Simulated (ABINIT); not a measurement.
Write the native input for ABINIT 10.8.3 (patched build) that does the following.

- Task: band structure
- Functional: SCAN
- Potentials or basis: JTH PAW PBE v2.0
- Cutoff: 707 eV
- k mesh: 7 × 7 × 7
- Occupations: fermi-dirac, width 0.05 eV
- Spin: no spin polarisation
- Fine-grid cutoff: 1306.15 eV

The system is SnS.

```xyz
2
Lattice="0.0000 3.2651 3.2651 3.2651 0.0000 3.2651 3.2651 3.2651 0.0000" Properties=species:S:1:pos:R:3 pbc="T T T"
Sn    0.0000    0.0000    0.0000
S     1.6326    1.6326    1.6326
```

Measurements of this composition are mostly on another form, of space group No. 62.

One way to write it, as run:

run.abi

```
# Datasets: ground state, then fixed potential
ndtset 2

# Pseudopotentials
pp_dirpath "./"
pseudos "Sn.GGA_PBE-JTH.xml, S.GGA_PBE-JTH.xml"

# Structure
acell 3*1.0 Angstrom
rprim
     0.0000000000     3.2651420000     3.2651420000
     3.2651420000     0.0000000000     3.2651420000
     3.2651420000     3.2651420000     0.0000000000
ntypat 2
znucl 50 16
natom 2
typat 1 2
xred
     0.0000000000     0.0000000000     0.0000000000
     0.2500000000     0.2500000000     0.2500000000

# Plane-wave basis
ecut 26.0
pawecutdg 48.0

# Exchange and correlation
ixc -263267
usekden 1
pawxcdev 0

# Bands and occupations
occopt 3
tsmear 0.05 eV

# SCF cycle
nstep 100

# Output
iomode 3
prtwf 0
prteig 0
prtebands 0
prtden1 1
prtkden1 1

# Dataset 1
kptopt1 1
ngkpt1 7 7 7
nshiftk1 1
shiftk1 0.0 0.0 0.0
nband1 14
tolvrs1 1.0e-7

# Dataset 2: bands along G-X-W-K-G-L-U-W-L-K
iscf2 -2
getden2 1
getkden2 1
nband2 20
nbdbuf2 4
tolwfr2 1.0e-11
kptopt2 -9
ndivsm2 5
prteig2 1
kptbounds2
     0.0000000000     0.0000000000     0.0000000000
     0.5000000000     0.0000000000     0.5000000000
     0.5000000000     0.2500000000     0.7500000000
     0.3750000000     0.3750000000     0.7500000000
     0.0000000000     0.0000000000     0.0000000000
     0.5000000000     0.5000000000     0.5000000000
     0.6250000000     0.2500000000     0.6250000000
     0.5000000000     0.2500000000     0.7500000000
     0.5000000000     0.5000000000     0.5000000000
     0.3750000000     0.3750000000     0.7500000000
```

Potentials or basis: JTH PAW PBE v2.0.

Launch:

```bash
$ abinit run.abi > log 2>&1
```

Results of the run:

* Pressure: -1.1 GPa
* Band gap on the k mesh: 0.46 eV, indirect (least direct gap 0.88 eV)
* Band gap along the path: 0.23 eV, indirect (least direct gap 0.81 eV)
* Valence electrons inside the program's atomic spheres: Sn 11.77; S 3.52

Caveat: the PAW data sets were made with another functional, which shifts forces and pressure a little; spin-orbit coupling is left out, which moves the levels of the heavy elements; the mesh misses the band edges, which the band path finds closer together.

It took 9.1 min on 1 thread of Arm Neoverse V1 (shared host), peak memory 0.24 GiB.
